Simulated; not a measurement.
# TaS2: stress in a strained cell

Aim: deform TaS2 (equal xx and yy strain of -2 %) and compute stress, forces and field gradients with LAPW, PAW and all-electron datasets made for the crystal.

Program: an electronic-structure code. Level of theory: DFT PBEsol, scalar-relativistic. These are calculated values, not measurements.

## (1) The starting structure

The structure is hexagonal, space group P6_3/mmc (No. 194). The conventional cell has a = 3.314 Å, b = 3.314 Å, c = 12.097 Å, α = 90.00°, β = 90.00°, γ = 120.00°. Ta (site symmetry -6m2) is surrounded by 6 S at 2.47 Å. S (site symmetry 3m) has 3 Ta at 2.47 Å as nearest neighbours.

Coordinates:

```xyz
6
Lattice="3.3140 0.0000 0.0000 -1.6570 2.8700 0.0000 0.0000 0.0000 12.0970" Properties=species:S:1:pos:R:3 pbc="T T T"
Ta    0.0000    0.0000    3.0242
Ta    0.0000    0.0000    9.0727
S     0.0000    1.9133    1.4662
S     1.6570    0.9567    7.5147
S     0.0000    1.9133    4.5823
S     1.6570    0.9567   10.6308
```

Atoms are numbered in the order of the input: Ta1, Ta2, S3, S4, S5, S6.

## (2) After the deformation

Space group P6_3/mmc before, P6_3/mmc after.

## (3) LAPW, all electrons

The input, input.yaml:

```yaml
crystal:
  lattice:
    - [3.2477207689, 0.0, 0.0]
    - [-1.6238603844, 2.8126086902, 0.0]
    - [0.0, 0.0, 12.097]
  atoms:
    - { symbol: Ta, position: [0.0, 0.0, 0.25] }
    - { symbol: Ta, position: [0.0, 0.0, 0.75] }
    - { symbol: S, position: [0.3333333333, 0.6666666667, 0.1212] }
    - { symbol: S, position: [0.6666666667, 0.3333333333, 0.6212] }
    - { symbol: S, position: [0.3333333333, 0.6666666667, 0.3788] }
    - { symbol: S, position: [0.6666666667, 0.3333333333, 0.8788] }
kpoints:
  mp_grid: { grid: [7, 7, 2] }
  band_path:
    path:
      - [0.0, 0.0, 0.0]
      - [0.5, 0.0, 0.0]
      - [0.3333333333, 0.3333333333, 0.0]
      - [0.0, 0.0, 0.0]
      - [0.0, 0.0, 0.5]
      - [0.5, 0.0, 0.5]
      - [0.3333333333, 0.3333333333, 0.5]
      - [0.0, 0.0, 0.5]
      - [0.5, 0.0, 0.5]
    npoints: 5
scf:
  occupations: { method: fermi_dirac, width: 0.01 }
hamiltonian:
  xc: pbesol
  pseudopotentials: { kind: all_electron, lapw: { basis_error: 0.0005 } }
output:
  forces: true
  stress: true
  eigenvalues: true
```

The run is started by

```sh
> dft run input.yaml --threads 2 --pin off --max-ram 8192MiB --backend cpu --events-out ev --progress --plain --runs-dir out
```

Standard output, cut to the lines that bear on the results:

```text
LAPW: plane waves up to 8.922 Å⁻¹, error target 5.0e-4 eV per atom; small_component_spin mean_spin; S in spheres of 1.045 Å, 14 of its electrons in bands, Dirac shells []; Ta in spheres of 1.393 Å, 43 of its electrons in bands, Dirac shells []
[...]
Pseudopotentials: kind: all_electron
Pseudopotential: Ta, LAPW, valence charge 43, Koelling and Harmon's equation, gaussian nucleus
Pseudopotential: S, LAPW, valence charge 14, Koelling and Harmon's equation, gaussian nucleus
Functional definition: PBEsol
[...]
Crystal: 6 atoms, lattice volume = 110.501 Å³
Basis set: ecut = 303.2975072116919 eV, 1313 PW (Γ), exchange–correlation at level 2
Bands: 86, of which v1, the nominal top of the filled ones, is band 71 counted from 1 (70 counted from 0)
Symmetry: 24 space group operations
Space group: P63/mmc (ITA 194), of the structure as read, at distance tolerance 4.8e-5 Å
k-points: 16 of 98
[...]
SCF iter   1: F=—  HF=-892276.531367 eV  |F-HF|=—  |Δ(HF+E_count)|=         —  Δρ=4.14e-2  dr2=2.37e0  ethr=1.67e-3  ⟨swp⟩=2.0  Hψ=8865  notcnv=0
[...]
the basis was enlarged: its passes take 1.4 MiB over the memory plan, 2 of 2 planned eigensolver slots
[...]
SCF iter  10: F=-892275.479557 eV  HF=-892275.479557 eV  |F-HF|=9.31e-10  |Δ(HF+E_count)|=   6.12e-8  Δρ=3.42e-6  dr2=4.15e-9  ethr=7.74e-11  ⟨swp⟩=2.0  Hψ=3886  notcnv=0
[...]
NSCF: frozen V_eff on 41 k-points
SCF converged after 10 iterations
Free energy (F): -892275.479557 eV
[...]
E sigma→0 (E₀):  -892275.478385 eV
Entropy (-TS):   -0.002343 eV (-0.391 meV/atom)
Fermi energy:    12.811127 eV
[...]
--- Forces (eV/Å), atoms counted from 1 ---
  atom   1  Ta    -0.00000000    -0.00000000     0.00000000
  atom   2  Ta     0.00000000     0.00000000     0.00000000
  atom   3  S      0.00000000    -0.00000000    -0.25985446
  atom   4  S     -0.00000000     0.00000000    -0.25985446
  atom   5  S      0.00000000    -0.00000000     0.25985446
  atom   6  S     -0.00000000     0.00000000     0.25985446
[...]
--- Stress (GPa, compression-positive) ---
        5.065579       0.000000       0.000000
        0.000000       5.065579       0.000000
        0.000000       0.000000       2.697529
  P = ⅓ Tr σ = 4.2762 GPa (42.762 kbar)
--- Band table (eV; the first three rows and the last of 16) ---
[...]
```

Run time: 68 s. Hardware: 2 threads of Arm Neoverse V1, shared host; peak memory 0.66 GiB.

This run gives: pressure 4.28 GPa; no gap; largest force 0.260 eV/Å.

## (4) PAW with frozen cores

Edit input.yaml of step 3 so:

```diff
@@ -14,14 +14,2 @@
   mp_grid: { grid: [7, 7, 2] }
-  band_path:
-    path:
-      - [0.0, 0.0, 0.0]
-      - [0.5, 0.0, 0.0]
-      - [0.3333333333, 0.3333333333, 0.0]
-      - [0.0, 0.0, 0.0]
-      - [0.0, 0.0, 0.5]
-      - [0.5, 0.0, 0.5]
-      - [0.3333333333, 0.3333333333, 0.5]
-      - [0.0, 0.0, 0.5]
-      - [0.5, 0.0, 0.5]
-    npoints: 5
 scf:
@@ -30,3 +18,3 @@
   xc: pbesol
-  pseudopotentials: { kind: all_electron, lapw: { basis_error: 0.0005 } }
+  pseudopotentials: { kind: paw }
 output:
@@ -35 +23,2 @@
   eigenvalues: true
+  efg: { contact_densities: true }
```

The run is started by

```sh
> dft run input.yaml --threads 2 --pin off --max-ram 8192MiB --backend cpu --events-out ev --progress --plain --runs-dir out
```

Standard output:

```text
Ta: output.efg is read without spin–orbit coupling, which moves field gradients at and beside such atoms by some per cent and up to a factor of two; PAW files take it under magnetization.noncollinear and magnetization.spin_orbit
Engine: dft
Pseudopotentials: kind: paw
Pseudopotential: Ta, paw, valence charge 13, recommended cutoff 420 eV (normal)
Pseudopotential: S, paw, valence charge 6, recommended cutoff 420 eV (normal)
Functional definition: PBEsol
  exchange = pbesol_x
  correlation = pbesol_c
Crystal: 6 atoms, lattice volume = 110.501 Å³
Basis set: ecut = 420 eV, 2177 PW (Γ), exchange–correlation on 48×48×162 points (8 copies of the dense FFT grid, shifted against one another)
Bands: 31, of which v1, the nominal top of the filled ones, is band 25 counted from 1 (24 counted from 0)
Symmetry: 24 space group operations
Space group: P63/mmc (ITA 194), of the structure as read, at distance tolerance 4.8e-5 Å
k-points: 16 of 98
Non-local potential: Ta, projectors of the file, l = 0: 3, l = 1: 2, l = 2: 2, l = 3: 1
Non-local potential: S, projectors of the file, l = 0: 2, l = 1: 2, l = 2: 2
PAW form: soft (Blöchl's): semilocal exchange-correlation on the pseudo side does not see the compensation charge
PAW frozen core: Ta, regenerated for the run's functional, and the local potential with it (the file was generated under x = pbe(κ = 0.804, μ = 0.2195149727645171), c = pbe(β = 0.06672455060314922))
PAW frozen core: S, regenerated for the run's functional, and the local potential with it (the file was generated under x = pbe(κ = 0.804, μ = 0.2195149727645171), c = pbe(β = 0.06672455060314922))
PAW one-centre angular grid: Ta, 590 points (default); XC on 64 Gauss nodes
PAW one-centre angular grid: S, 110 points (default); XC on 64 Gauss nodes
Initial density: superposition of atomic densities (neutral atoms: chi_scale 0, normalization atom), corrected by the library's trained network
Initial wavefunctions: pseudopotential atomic-orbital guess
Functional: x = pbesol(κ = 0.804, μ = 0.12345679012345678), c = pbesol(β = 0.046)
SCF iter   1: F=—  HF=-23159.242778 eV  |F-HF|=—  |Δ(HF+E_count)|=         —  Δρ=6.18e-3  dr2=6.43e-2  ethr=1.77e-3  ⟨swp⟩=6.1  Hψ=2301  notcnv=0
preconditioner: auto → Resta (q_TF=auto, 2.391 Å⁻¹)  ε∞=7.0  [insulator: Δε(μ)=0.039 eV  Ē_g=8.394 eV  σ=0.010 eV  W_gap=0.69  n_scr=26 (ndim 8)  ℏωp=20.6 eV  f_vac=0.008  D(μ)=7.35/eV (n_scr^D=78)  ε∞_Penn≈7.0]
SCF iter   2: F=—  HF=-23159.237420 eV  |F-HF|=—  |Δ(HF+E_count)|=   5.36e-3  Δρ=3.14e-3  dr2=1.30e-2  ethr=1.29e-4  ⟨swp⟩=1.9  Hψ=672  notcnv=0  defer=18
SCF iter   3: F=—  HF=-23159.237541 eV  |F-HF|=—  |Δ(HF+E_count)|=   1.21e-4  Δρ=4.93e-4  dr2=3.61e-4  ethr=2.61e-5  ⟨swp⟩=2.1  Hψ=721  notcnv=0  defer=8
automatic band count: iteration 3 solves 30 bands in place of 31: the levels show a gap, and the empty bands left out lie too high to hold charge; the band table lists the bands solved (type scf.n_extra_bands for more)
SCF iter   4: F=—  HF=-23159.237592 eV  |F-HF|=—  |Δ(HF+E_count)|=   5.11e-5  Δρ=1.14e-4  dr2=1.47e-5  ethr=7.22e-7  ⟨swp⟩=2.0  Hψ=737  notcnv=0  defer=8
SCF iter   5: F=—  HF=-23159.237566 eV  |F-HF|=—  |Δ(HF+E_count)|=   2.56e-5  Δρ=3.78e-5  dr2=2.36e-6  ethr=2.93e-8  ⟨swp⟩=2.0  Hψ=660  notcnv=0  defer=8
SCF iter   6: F=—  HF=-23159.237569 eV  |F-HF|=—  |Δ(HF+E_count)|=   2.98e-6  Δρ=8.32e-6  dr2=1.15e-7  ethr=4.71e-9  ⟨swp⟩=2.0  Hψ=724  notcnv=0  defer=8
SCF iter   7: F=-23159.237569 eV  HF=-23159.237569 eV  |F-HF|=2.59e-9  |Δ(HF+E_count)|=   1.20e-7  Δρ=1.43e-6  dr2=2.16e-9  ethr=2.00e-10  ⟨swp⟩=5.8  Hψ=1755  notcnv=0
SCF 1 converged in 7 iterations: F = -23159.237569 eV  dr2 = 2.16e-9
SCF converged after 7 iterations
Free energy (F): -23159.237569 eV
Harris-Foulkes:  -23159.237569 eV  (|F-HF|=2.59e-9)
Internal energy: -23159.235261 eV  (E = F + TS)
E sigma→0 (E₀):  -23159.236415 eV
Entropy (-TS):   -0.002309 eV (-0.385 meV/atom)
Fermi energy:    10.181579 eV
--- Per-component energies (eV) ---
  E_band       = -349.902213
  E_kinetic    = 1166.856183
  E_local      = -2826.837923  (includes V_loc(G=0)·N_el)
  E_nonlocal   = 149.574425
  E_hartree    = 1086.918597
  E_xc         = -821.984469
  E_vxc        = -761.667941  (∫ρ·V_xc dr)
  E_paw        = -18882.636556  (= ΣΔE_a)
  E_vpaw       = -251.663943  (= ΣTr[D̂ρ^β])
  E_aug_tail   = 0.000290  (compensation charges beyond the density's cutoff)
  E_ewald      = -3031.800897
  E_core_change = 0.675090  (= ΣΔE_core)
  E_smearing   = -0.002309  (= −TS)
  E_closure    = -0.000000  (closes the sum)
  Σ components = -23159.237569   (vs F -23159.237569, Δ=0.00e0)
--- Forces (eV/Å), atoms counted from 1 ---
  atom   1  Ta    -0.00000000     0.00000000     0.00000000
  atom   2  Ta     0.00000000     0.00000000     0.00000000
  atom   3  S     -0.00000000     0.00000000    -0.26485945
  atom   4  S      0.00000000    -0.00000000    -0.26485945
  atom   5  S      0.00000000     0.00000000     0.26485945
  atom   6  S     -0.00000000    -0.00000000     0.26485945
  max |Σ_I F_I| component: 1.67e-16 eV/Å
--- Stress (GPa, compression-positive) ---
        5.077474       0.000000       0.000000
        0.000000       5.077474       0.000000
        0.000000       0.000000       2.732377
  P = ⅓ Tr σ = 4.2958 GPa (42.958 kbar)
--- PAW observables at the nuclei: V_zz in 10²¹ V/m², potentials from the cell's mean, atoms counted from 1 ---
  atom   1  Ta V_zz =   -17.304500   η = 0.0000   by run symmetry: allowed
            electrostatic potential = -14489.202736 V   contact ρ = 8144153.910576 e/Å³
  atom   2  Ta V_zz =   -17.304500   η = 0.0000   by run symmetry: allowed
            electrostatic potential = -14489.202736 V   contact ρ = 8144153.910576 e/Å³
  atom   3  S  V_zz =    -3.136167   η = 0.0000   by run symmetry: allowed
            electrostatic potential = -1638.154508 V   contact ρ = 19702.309289 e/Å³
  atom   4  S  V_zz =    -3.136167   η = 0.0000   by run symmetry: allowed
            electrostatic potential = -1638.154508 V   contact ρ = 19702.309289 e/Å³
  atom   5  S  V_zz =    -3.136167   η = 0.0000   by run symmetry: allowed
            electrostatic potential = -1638.154508 V   contact ρ = 19702.309289 e/Å³
  atom   6  S  V_zz =    -3.136167   η = 0.0000   by run symmetry: allowed
            electrostatic potential = -1638.154508 V   contact ρ = 19702.309289 e/Å³
--- Band table (eV; the first three rows and the last of 16) ---
  k-point 0: bands = ["-57.4560", "-57.4560", "-24.0552", "-24.0551", "-23.8629", "-23.8629", "-23.8629", "-23.8629", "-4.2470", "-3.9642", "-2.7109", "-2.1802", "3.7033", "4.9503", "7.4243", "7.7988", "7.7988", "7.8356", "7.8356", "9.0109", "9.0109", "9.0440", "9.0440", "9.9355", "10.6452", "11.9215", "13.5752", "13.5752", "13.7091", "13.7091"]
  k-point 1: bands = ["-57.4560", "-57.4560", "-24.0552", "-24.0552", "-23.8629", "-23.8629", "-23.8629", "-23.8629", "-4.1245", "-4.1245", "-2.4323", "-2.4323", "4.2277", "4.2277", "7.8168", "7.8168", "7.8168", "7.8168", "8.5216", "8.5216", "9.0279", "9.0279", "9.0279", "9.0279", "11.5500", "11.5500", "13.6158", "13.6158", "13.6158", "13.6158"]
  k-point 2: bands = ["-57.4522", "-57.4522", "-24.0401", "-24.0400", "-23.9410", "-23.9410", "-23.8806", "-23.8806", "-3.9307", "-3.6504", "-2.5919", "-2.1076", "4.0781", "5.3101", "6.9488", "7.0060", "7.0262", "8.0635", "8.1249", "8.1423", "8.5210", "8.6099", "8.8270", "9.9416", "10.5436", "11.1674", "13.1094", "13.4713", "13.6121", "13.7246"]
  k-point 15: bands = ["-57.4339", "-57.4339", "-24.1906", "-24.1906", "-24.0771", "-24.0771", "-23.9674", "-23.9674", "-1.9420", "-1.9420", "-1.7502", "-1.7502", "5.0184", "5.0184", "5.0611", "5.0611", "6.3693", "6.3693", "6.7964", "6.7964", "7.2774", "7.2774", "8.4499", "8.4499", "10.6865", "10.6865", "13.2316", "13.2316", "14.3000", "14.3000"]
```

Run time: 3.7 s. Hardware: 2 threads of Arm Neoverse V1, shared host; peak memory 0.44 GiB.

Result: pressure 4.30 GPa; no gap; largest force 0.265 eV/Å; Vzz Ta1 -17.30 (η = 0.00), S3 -3.14 (η = 0.00) (10²¹ V/m²).

(Part 1 of 2 ends here.)
